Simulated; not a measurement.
Runs of the program on Fe2B. The structure is tetragonal, space group I4/mcm (No. 140). The conventional cell has a = 5.099 Å, b = 5.099 Å, c = 4.240 Å, α = 90.00°, β = 90.00°, γ = 90.00°. Around Fe (site symmetry m2m) lie 4 B at 2.18 Å and 3 Fe at 2.41 to 2.43 Å. Around B (site symmetry 422) lie 2 B at 2.12 Å and 8 Fe at 2.18 Å.

```tsv
cell	target pressure (GPa)	gap on the mesh (eV)	pressure (GPa)	moment (μB)
relaxed to 20 GPa	20	none	20.0	5.23
relaxed to 5 GPa	5	none	5.0	(a)
relaxed	0	none	0.0	(b)
relaxed to 10 GPa	10	none	10.0	5.79
relaxed to 2 GPa	2	none	2.0	6.34
relaxed to 30 GPa	30	none	30.0	4.36
```

Alike in all rows: task relaxation of cell and atoms; level PBEsol; potentials or basis built-in PAW; spin collinear, ferromagnetic start; k mesh 8 × 8 × 8; cutoff (eV) 420; smearing fermi-dirac 0.05 eV.

**Question.** Estimate the missing entries.

**Answer.** (a) 6.12; (b) 6.49.

Caveats: the plane-wave basis is chosen anew once the cell has moved, so the energies of steps on either side of that aren't comparable; the PAW data sets come from PBE, with cores solved anew for the run's functional, which leaves a small shift of forces and pressure.

A gap of «none» marks a metal or a gap under the smearing width.

Cost: 6 timed runs behind this (PBEsol cell relaxation; inputs of 6 atoms) needed 79 s to 1.8 min of wall time each (median 94 s), on 2 threads of Arm Neoverse V1. Launch command: `dft run input.yaml --threads 2 --pin off --max-ram 5632MiB --backend cpu --events-out ev --progress --plain --runs-dir out`. The hosts were shared with other jobs. The program was a development build.
